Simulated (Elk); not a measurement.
## Which element?

Cell vectors (Å):

```
0.0000 3.3695 3.3695
3.3695 0.0000 3.3695
3.3695 3.3695 0.0000
```

```json
{"atom": "X", "a": "0.2500", "b": "0.2500", "c": "0.2500"}
{"atom": "X", "a": "0.7500", "b": "0.7500", "c": "0.7500"}
{"atom": "Sn", "a": "0.0000", "b": "0.0000", "c": "0.0000"}
```

Theory: PBEsol, all-electron APW+lo in Elk 11.2.3 with local patches, scalar-relativistic. k mesh 6×6×6, Fermi-Dirac smearing of 0.027 eV, RKmax 7.5, momentum cutoff 8 bohr⁻¹.

Directional Compton profiles J(p) of the electrons in bands (cores left out) of a crystal in the impulse approximation, Kohn-Sham momentum density, no correlation correction, a cell; Cartesian axes as in the cell vectors.

| Item | Value |
| --- | --- |
| Directions | 100, 110, 111 |

```tsv
momentum (bohr⁻¹)	profile first (bohr)
0	13.54
0.25	13.07
0.5	10.66
0.75	7.667
1	6.289
1.25	5.615
1.5	4.92
1.75	4.2
2	3.505
2.25	2.858
2.5	2.277
2.75	1.787
3	1.394
3.25	1.084
3.5	0.838
3.75	0.644
4	0.498
```

**Question.** All X atoms are one element. Which one was computed?

**Answer.** Mg; the crystal is Mg2Sn (Fm-3m).

Limits of these numbers: coarse k mesh; the listed cell is idealised, measured hot or off later refinements; this read-out of Elk was held against a second program or published values on a few crystals only; momentum cutoff trims the tails of tight shells; anisotropy of a metal carries mesh noise.

Run time: the Elk run behind this (3 atoms in its input, one SCF iteration) took 1.9 min of wall time on 2 threads of Arm Neoverse N1. Command: `OMP_NUM_THREADS=2 elk`. The host was shared with other jobs.
